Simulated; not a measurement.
Crystal: AlP.

```
P Al
1.0
     3.86348    0.00000    0.00000
    -1.93174    3.34587    0.00000
     0.00000    0.00000    6.34144
P Al
2 2
Cartesian
  1.9317 1.1153 5.5483
  0.0000 2.2306 2.3776
  1.9317 1.1153 3.1712
  0.0000 2.2306 0.0004
```

Measurements of this composition are mostly on another form, of space group No. 216.

Base run:

* Program: an electronic-structure code
* Functional: PBE0
* Potentials or basis: built-in PAW
* Cutoff: 420 eV (not typed: the program's choice for these potentials)
* k mesh: 6 × 6 × 4
* Occupations: fermi-dirac, width 0.05 eV
* Spin: no spin polarisation

Its results: band gap on the k mesh 3.35 eV, indirect (least direct gap 3.92 eV); pressure 0.0 GPa; largest force 0.004 eV/Å.

Q: The run is repeated on the same cell with these changes: functional from PBE0 to HSE06. What comes out?

A: Band gap on the k mesh 2.66 eV, indirect (least direct gap 3.23 eV); pressure 0.2 GPa; largest force 0.005 eV/Å.

Caveats: the PAW data sets come from PBE, with cores solved anew for the run's functional, which leaves a small shift of forces and pressure; the thresholds are loose for stress.

Wall-clock times with 4 atoms in the input: HSE06 band structure, 42 s; PBE0 band structure, 43 s. They ran on one NVIDIA H100 GPU, with 2 threads of AMD EPYC 7R13 (Zen 3). The times give a sense of scale, and aren't a controlled comparison. The hosts were shared, and the program was a development build.
